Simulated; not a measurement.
# CuF2 (P2_1/c): a series of runs

The runs below take CuF2 through band structure, with PBEsol+U.

All numbers are computed with an electronic-structure code; they aren't measurements. Logs are shortened: lines on timing, memory, paths and dates and some standing lists are left out, and cuts for length are marked.

### Step 1. The crystal as given

It takes space group P2_1/c (No. 14, monoclinic). Conventional cell: a = 3.320 Å, b = 4.540 Å, c = 5.343 Å, α = 90.00°, β = 121.44°, γ = 90.00°. Around Cu (site symmetry -1) lie 4 F at 1.91 to 1.93 Å. F (site symmetry 1) has 2 Cu at 1.91 to 1.93 Å as nearest neighbours.

### Step 2. Band structure, PBEsol+U

input.yaml reads:

```yaml
crystal:
  lattice:
    - [3.32, 0.0, 0.0]
    - [0.0, 4.54, 0.0]
    - [-2.7868682953, 0.0, 4.5589330534]
  atoms:
    - { symbol: Cu, position: [0.0, 0.5, 0.5] }
    - { symbol: Cu, position: [0.0, 0.0, 0.0] }
    - { symbol: F, position: [0.256, 0.2, 0.8] }
    - { symbol: F, position: [0.744, 0.7, 0.7] }
    - { symbol: F, position: [0.744, 0.8, 0.2] }
    - { symbol: F, position: [0.256, 0.3, 0.3] }
hamiltonian:
  xc: pbesol
  pseudopotentials: { kind: paw }
  hubbard: { sites: [{ species: Cu, l: d, u_eff: 4.0 }] }
kpoints:
  mp_grid: { grid: [9, 6, 6] }
  band_path:
    path:
      - [[0.0, 0.0, 0.0], [0.0, 0.0, -0.5], [-0.4642567096, 0.0, -0.1102944865], [-0.5, 0.0, 0.0], [-0.5, -0.5, 0.0], [-0.5357432904, -0.5, 0.1102944865], [-0.5, -0.5, 0.5], [-0.5, 0.0, 0.5], [-0.5357432904, 0.0, 0.1102944865]]
      - [[-0.4642567096, -0.5, -0.1102944865], [0.0, -0.5, -0.5], [0.0, -0.5, 0.0]]
      - [[0.0, 0.0, -0.5], [0.0, -0.5, -0.5]]
    npoints: 14
scf:
  occupations: { method: fermi_dirac, width: 0.05 }
  n_extra_bands: 15
output:
  forces: true
  stress: true
  eigenvalues: true
  fatbands: true
  write_density: true
  write_potential: true
  elf: true
  volumetric_format: npy
```

Potentials or basis: built-in PAW.

Launch:

```console
> dft run input.yaml --threads 2 --pin off --max-ram 5632MiB --backend cpu --events-out ev --progress --plain --runs-dir out
```

The program printed:

```text
Warning: RAYON_NUM_THREADS=2 ignored (pool sized by the plan → 2); use --threads N
Cu: projections on atomic orbitals take those of the free atom [Ne] 3s2 3p6 3d10 4s1, of charge +0.00 (hamiltonian.pseudopotentials.projection_atoms); the dataset's partial waves leave at most 2.0e-6 of an orbital's norm unspanned inside its sphere
F: projections on atomic orbitals take those of the free atom [He] 2s2 2p5, of charge +0.00 (hamiltonian.pseudopotentials.projection_atoms); the dataset's partial waves leave at most 1.6e-8 of an orbital's norm unspanned inside its sphere
scf.n_extra_bands = 15 over 33 filled bands (N_el = 66.0): the run solves 48 bands
Engine: dft, x86_64-unknown-linux-gnu
Pseudopotentials: kind: paw
Pseudopotential: Cu, paw, valence charge 19, recommended cutoff 420 eV (normal), Cu.paw
Pseudopotential: F, paw, valence charge 7, recommended cutoff 420 eV (normal), F.paw
Functional definition: PBEsol
  exchange = pbesol_x
  correlation = pbesol_c
Crystal: 6 atoms, lattice volume = 68.716 Å³
Basis set: ecut = 420 eV, 1353 PW (Γ), exchange–correlation on 48×64×72 points (8 copies of the dense FFT grid, shifted against one another)
Bands: 48, of which v1, the nominal top of the filled ones, is band 33 counted from 1 (32 counted from 0)
Symmetry: 4 space group operations
Space group: P21/c (ITA 14), of the structure as read, at distance tolerance 4.1e-5 Å
k-points: 112 of 324
Non-local potential: Cu, projectors of the file, l = 0: 3, l = 1: 2, l = 2: 3, l = 3: 1
Non-local potential: F, projectors of the file, l = 0: 2, l = 1: 2, l = 2: 1
PAW form: soft (Blöchl's): semilocal exchange-correlation on the pseudo side does not see the compensation charge
PAW frozen core: Cu, regenerated for the run's functional, and the local potential with it (the file was generated under x = pbe(κ = 0.804, μ = 0.2195149727645171), c = pbe(β = 0.06672455060314922))
PAW frozen core: F, regenerated for the run's functional, and the local potential with it (the file was generated under x = pbe(κ = 0.804, μ = 0.2195149727645171), c = pbe(β = 0.06672455060314922))
PAW one-centre angular grid: Cu, 590 points (default); XC on 64 Gauss nodes
PAW one-centre angular grid: F, 110 points (default); XC on 64 Gauss nodes
Initial density: superposition of atomic densities (chi_scale 0.1, normalization cell, long waves of neutral atoms under a Hubbard term (reshape's long-wave potential 0.01 eV rms, cloud 1.89 Å wide))
Initial wavefunctions: pseudopotential atomic-orbital guess
Functional: x = pbesol(κ = 0.804, μ = 0.12345679012345678), c = pbesol(β = 0.046)
SCF iter   1: F=—  HF=-16384.019858 eV  |F-HF|=—  |Δ(HF+E_count)|=         —  Δρ=2.80e-1  dr2=4.08e1  ethr=3.10e-3  ⟨swp⟩=5.2  Hψ=20043  notcnv=0  defer=379
preconditioner: auto → LDOS  [metal: Δε(μ)=0.009 eV  Ē_g=20.705 eV  σ=0.050 eV  W_gap=0.04  n_scr=22 (ndim 8)  ℏωp=31.7 eV  f_vac=0.127  D(μ)=7.20/eV (n_scr^D=90)  β→1.0]
SCF iter   2: F=—  HF=-16415.504069 eV  |F-HF|=—  |Δ(HF+E_count)|=    3.15e1  Δρ=7.44e-1  dr2=2.23e2  ethr=3.10e-3  ⟨swp⟩=5.0  Hψ=16507  notcnv=0  defer=941  recentre
SCF iter   3: F=—  HF=-16375.376040 eV  |F-HF|=—  |Δ(HF+E_count)|=    4.01e1  Δρ=1.02e-1  dr2=5.27e0  ethr=3.10e-3  ⟨swp⟩=4.0  Hψ=17179  notcnv=0  defer=694
SCF iter   4: F=—  HF=-16374.741968 eV  |F-HF|=—  |Δ(HF+E_count)|=   6.34e-1  Δρ=4.04e-2  dr2=4.60e-1  ethr=3.10e-3  ⟨swp⟩=3.5  Hψ=9729  notcnv=0  defer=1013
SCF iter   5: F=—  HF=-16374.792917 eV  |F-HF|=—  |Δ(HF+E_count)|=   5.09e-2  Δρ=1.39e-2  dr2=5.41e-2  ethr=6.98e-4  ⟨swp⟩=2.1  Hψ=7651  notcnv=0  defer=1013
SCF iter   6: F=—  HF=-16374.790706 eV  |F-HF|=—  |Δ(HF+E_count)|=   2.21e-3  Δρ=5.99e-3  dr2=6.69e-3  ethr=8.20e-5  ⟨swp⟩=2.1  Hψ=6574  notcnv=0  defer=1013
SCF iter   7: F=—  HF=-16374.792487 eV  |F-HF|=—  |Δ(HF+E_count)|=   1.78e-3  Δρ=1.76e-3  dr2=6.70e-4  ethr=1.01e-5  ⟨swp⟩=2.0  Hψ=7830  notcnv=0  defer=1013
SCF iter   8: F=—  HF=-16374.793017 eV  |F-HF|=—  |Δ(HF+E_count)|=   5.30e-4  Δρ=1.11e-3  dr2=3.88e-4  ethr=1.01e-6  ⟨swp⟩=2.0  Hψ=7854  notcnv=0  defer=1013
SCF iter   9: F=—  HF=-16374.793024 eV  |F-HF|=—  |Δ(HF+E_count)|=   6.64e-6  Δρ=3.63e-4  dr2=3.60e-5  ethr=5.87e-7  ⟨swp⟩=2.6  Hψ=6885  notcnv=0  defer=1013
SCF iter  10: F=—  HF=-16374.793022 eV  |F-HF|=—  |Δ(HF+E_count)|=   1.88e-6  Δρ=7.51e-5  dr2=1.27e-6  ethr=5.46e-8  ⟨swp⟩=2.1  Hψ=6674  notcnv=0  defer=1013
SCF iter  11: F=-16374.793022 eV  HF=-16374.793022 eV  |F-HF|=4.23e-9  |Δ(HF+E_count)|=   1.58e-7  Δρ=1.53e-5  dr2=4.92e-8  ethr=1.52e-10  ⟨swp⟩=12.7  Hψ=43445  notcnv=0
SCF 1 converged in 11 iterations: F = -16374.793022 eV  dr2 = 4.92e-8
NSCF: frozen V_eff on 157 k-points
SCF converged after 11 iterations
Free energy (F): -16374.793022 eV
Harris-Foulkes:  -16374.793022 eV  (|F-HF|=4.23e-9)
Internal energy: -16374.766962 eV  (E = F + TS)
E sigma→0 (E₀):  -16374.779992 eV
Entropy (-TS):   -0.026059 eV (-4.343 meV/atom)
Fermi energy:    5.653537 eV
--- Per-component energies (eV) ---
  E_band       = -1211.723234
  E_kinetic    = 1412.568442
  E_local      = -12649.325357  (includes V_loc(G=0)·N_el)
  E_nonlocal   = 1091.790357
  E_hartree    = 5382.575924
  E_xc         = -485.392745
  E_vxc        = -626.976402  (∫ρ·V_xc dr)
  E_hubbard    = 1.879265  (on-site DFT+U / exact-exchange correction)
  E_vhub       = -33.696301  (the Hubbard potential's part of the band-sum identity)
  E_paw        = -4032.610069  (= ΣΔE_a)
  E_vpaw       = -1171.235476  (= ΣTr[D̂ρ^β])
  E_aug_tail   = 0.008595  (compensation charges beyond the density's cutoff)
  E_ewald      = -7096.843550
  E_core_change = 0.582175  (= ΣΔE_core)
  E_smearing   = -0.026059  (= −TS)
  E_closure    = -0.000000  (closes the sum)
  Σ components = -16374.793022   (vs F -16374.793022, Δ=0.00e0)
--- Forces (eV/Å), atoms counted from 1 ---
  atom   1  Cu    -0.00000000     0.00000000     0.00000000
  atom   2  Cu    -0.00000000     0.00000000     0.00000000
  atom   3  F     -0.09125367     0.17853161    -0.18802675
  atom   4  F      0.09125367     0.17853161     0.18802675
  atom   5  F      0.09125367    -0.17853161     0.18802675
  atom   6  F     -0.09125367    -0.17853161    -0.18802675
  max |Σ_I F_I| component: 2.78e-17 eV/Å
--- Stress (GPa, compression-positive) ---
       -0.045827      -0.000000       0.427212
       -0.000000      -0.711561       0.000000
        0.427227       0.000000      -0.769268
  P = ⅓ Tr σ = -0.5089 GPa (-5.089 kbar)
--- Band table (eV; the first three rows and the last of 112) ---
  k-point 0: bands = ["-105.0524", "-105.0524", "-62.8959", "-62.8956", "-62.8578", "-62.8571", "-62.0187", "-62.0186", "-17.2619", "-16.4464", "-16.4388", "-16.4352", "-1.5007", "-0.5260", "-0.0467", "0.4709", "0.5403", "0.7855", "1.1673", "1.7552", "2.4455", "2.6436", "2.7405", "2.7680", "2.9723", "3.0234", "3.0325", "3.2048", "3.6491", "3.8815", "4.1783", "4.9663", "5.3773", "6.4768", "9.3335", "14.7281", "14.8459", "15.7300", "18.7061", "19.6243", "19.9335", "20.0217", "20.6351", "22.4903", "23.4971", "24.7317", "27.9307", "28.1000"]
  k-point 1: bands = ["-105.0524", "-105.0523", "-62.8958", "-62.8957", "-62.8578", "-62.8571", "-62.0187", "-62.0186", "-17.2148", "-16.5379", "-16.4351", "-16.4031", "-1.3567", "-0.4744", "0.0522", "0.4865", "0.5089", "0.8269", "0.9779", "1.6106", "2.0809", "2.4498", "2.8547", "2.8952", "2.9020", "3.0541", "3.1524", "3.3156", "3.6180", "4.0587", "4.1460", "4.9182", "5.3800", "6.3791", "9.7109", "14.2562", "14.8921", "15.9607", "18.9714", "19.1484", "19.9052", "20.4501", "20.8988", "22.8534", "23.3518", "24.8387", "27.2365", "27.3480"]
  k-point 2: bands = ["-105.0524", "-105.0524", "-62.8958", "-62.8957", "-62.8577", "-62.8573", "-62.0187", "-62.0186", "-17.0835", "-16.6997", "-16.4247", "-16.3998", "-0.9722", "-0.3770", "0.3082", "0.4692", "0.4840", "0.6319", "0.8481", "1.4449", "1.5239", "1.9549", "2.7829", "2.9763", "3.1736", "3.2003", "3.3475", "3.3904", "3.5600", "3.9301", "4.4766", "4.8098", "5.4522", "6.0998", "10.6684", "13.1549", "15.3167", "16.0458", "18.8023", "19.0950", "20.2815", "21.0090", "21.6021", "23.0722", "23.0800", "25.1315", "25.4686", "26.3640"]
  k-point 111: bands = ["-105.0523", "-105.0523", "-62.8968", "-62.8968", "-62.8574", "-62.8574", "-62.0194", "-62.0194", "-16.7108", "-16.7108", "-16.5015", "-16.5015", "-0.6786", "-0.6786", "-0.0125", "-0.0125", "0.3964", "0.3964", "1.2820", "1.2820", "1.8969", "1.8969", "2.8296", "2.8296", "3.1301", "3.1301", "3.2762", "3.2762", "3.8490", "3.8490", "4.0354", "4.0354", "5.7561", "5.7561", "14.2976", "14.2976", "15.9266", "15.9266", "17.7116", "17.7116", "18.8042", "18.8042", "21.7646", "21.7646", "23.9493", "23.9493", "26.3025", "26.3025"]
Occupation matrices written to <dir>
```

Run time: 8.1 s. Hardware: 2 threads of AMD EPYC 9R45 (Zen 5), shared host; peak memory 0.9 GiB.

What came out:

| Quantity | Value |
| --- | --- |
| Free energy | -16374.7930 eV |
| Pressure | -0.5 GPa |
| Largest force | 0.275 eV/Å |
| Band gap on the k mesh | none (metal or under the smearing width) |

Forces on the atoms (eV/Å):
```
Cu   0.000  0.000  0.000
Cu   0.000  0.000  0.000
F   -0.091  0.179 -0.188
F    0.091  0.179  0.188
F    0.091 -0.179  0.188
F   -0.091 -0.179 -0.188
```

Stress tensor (GPa, compression positive):
```
-0.05  0.00  0.43
 0.00 -0.71  0.00
 0.43  0.00 -0.77
```

Levels at the corners of the path, in eV from the Fermi level:
```tsv
point	band 30	band 31	band 32	band 33	band 34	band 35	band 36	band 37
Γ	-1.77	-1.48	-0.69	-0.28	0.82	3.68	9.07	9.19
Y	-1.97	-0.96	-0.96	0.07	0.07	6.24	6.24	10.14
H	-1.67	-1.63	-1.53	-0.30	0.77	8.49	9.09	9.33
C	-1.68	-1.62	-1.52	-0.28	0.85	8.43	9.28	9.71
E	-2.01	-1.44	-1.44	-0.07	-0.07	8.71	8.71	10.79
M1	-1.90	-1.47	-1.47	-0.05	-0.05	8.73	8.73	10.79
A	-1.91	-1.58	-1.58	0.28	0.28	9.09	9.09	9.67
X	-1.78	-1.46	-1.46	-0.37	-0.37	8.05	8.05	11.28
H1	-1.67	-1.63	-1.53	-0.30	0.77	8.49	9.09	9.33
M	-1.90	-1.47	-1.47	-0.05	-0.05	8.73	8.73	10.79
D	-1.61	-1.13	-1.13	-0.10	-0.10	7.56	7.56	8.57
Z	-1.97	-0.99	-0.99	0.14	0.14	6.26	6.26	10.11
Y	-1.97	-0.96	-0.96	0.07	0.07	6.24	6.24	10.14
D	-1.61	-1.13	-1.13	-0.10	-0.10	7.56	7.56	8.57
```

Eigenvalues of the final occupation matrices:
| site | spin | trace | eigenvalues |
| --- | --- | --- | --- |
| site 1 | 1 | 4.68 | 0.71 0.98 1.00 1.00 1.00 |
| site 2 | 1 | 4.68 | 0.71 0.98 1.00 1.00 1.00 |

Caveat: the pressure holds a Pulay correction of +0.8 GPa for the finite cutoff; the run has no spin polarisation; U without spin polarisation on a metal has little footing; the PAW data sets come from PBE, with cores solved anew for the run's functional, which leaves a small shift of forces and pressure.

### Step 3. Band structure, PBEsol+U

Edit input.yaml of step 2 so:

```diff
@@ -15,3 +15,3 @@
   pseudopotentials: { kind: paw }
-  hubbard: { sites: [{ species: Cu, l: d, u_eff: 4.0 }] }
+  hubbard: { sites: [{ species: Cu, l: d, u_eff: 5.0 }] }
 kpoints:
@@ -31,3 +31,3 @@
   eigenvalues: true
-  fatbands: true
+  fatbands: false
   write_density: true
```

Potentials or basis: built-in PAW.

Launch:

```console
> dft run input.yaml --threads 2 --pin off --max-ram 5632MiB --backend cpu --events-out ev --progress --plain --runs-dir out
```

It took 7.1 s on 2 threads of AMD EPYC 9R45 (Zen 5), shared host; peak memory 0.9 GiB.

The run converged. Its results:

```yaml
Free_energy: -16374.3286 eV
Pressure: -0.3 GPa
Largest_force: 0.270 eV/Å
Band_gap_on_the_k_mesh: none (metal or under the smearing width)
```

Forces on the atoms (eV/Å):
```
Cu   0.000  0.000  0.000
Cu   0.000  0.000  0.000
F   -0.086  0.176 -0.187
F    0.086  0.176  0.187
F    0.086 -0.176  0.187
F   -0.086 -0.176 -0.187
```

Stress tensor (GPa, compression positive):
```
 0.21  0.00  0.40
 0.00 -0.58  0.00
 0.40  0.00 -0.62
```

Levels at the corners of the path, in eV from the Fermi level:
| point | band 30 | band 31 | band 32 | band 33 | band 34 | band 35 | band 36 | band 37 |
| --- | --- | --- | --- | --- | --- | --- | --- | --- |
| Γ | -1.94 | -1.61 | -0.80 | -0.32 | 0.84 | 3.79 | 9.20 | 9.31 |
| Y | -2.11 | -1.08 | -1.08 | 0.08 | 0.08 | 6.36 | 6.36 | 10.26 |
| H | -1.81 | -1.72 | -1.64 | -0.34 | 0.79 | 8.61 | 9.20 | 9.44 |
| C | -1.83 | -1.70 | -1.62 | -0.32 | 0.86 | 8.56 | 9.39 | 9.82 |
| E | -2.09 | -1.60 | -1.60 | -0.06 | -0.06 | 8.83 | 8.83 | 10.90 |
| M1 | -1.98 | -1.63 | -1.63 | -0.04 | -0.04 | 8.85 | 8.85 | 10.91 |
| A | -2.12 | -1.67 | -1.67 | 0.28 | 0.28 | 9.21 | 9.21 | 9.78 |
| X | -1.86 | -1.64 | -1.64 | -0.38 | -0.38 | 8.17 | 8.17 | 11.40 |
| H1 | -1.81 | -1.72 | -1.64 | -0.34 | 0.79 | 8.61 | 9.20 | 9.44 |
| M | -1.98 | -1.63 | -1.63 | -0.04 | -0.04 | 8.85 | 8.85 | 10.91 |
| D | -1.68 | -1.26 | -1.26 | -0.12 | -0.12 | 7.68 | 7.68 | 8.69 |
| Z | -2.12 | -1.12 | -1.12 | 0.15 | 0.15 | 6.37 | 6.37 | 10.23 |
| Y | -2.11 | -1.08 | -1.08 | 0.08 | 0.08 | 6.36 | 6.36 | 10.26 |
| D | -1.68 | -1.26 | -1.26 | -0.12 | -0.12 | 7.68 | 7.68 | 8.69 |

Eigenvalues of the final occupation matrices:
```tsv
site	spin	trace	eigenvalues
site 1	1	4.69	0.72 0.98 1.00 1.00 1.00
site 2	1	4.69	0.72 0.98 1.00 1.00 1.00
```

Caveat: the pressure holds a Pulay correction of +0.8 GPa for the finite cutoff; the run has no spin polarisation; U without spin polarisation on a metal has little footing; the PAW data sets come from PBE, with cores solved anew for the run's functional, which leaves a small shift of forces and pressure.

(Part 1 of 2 ends here.)
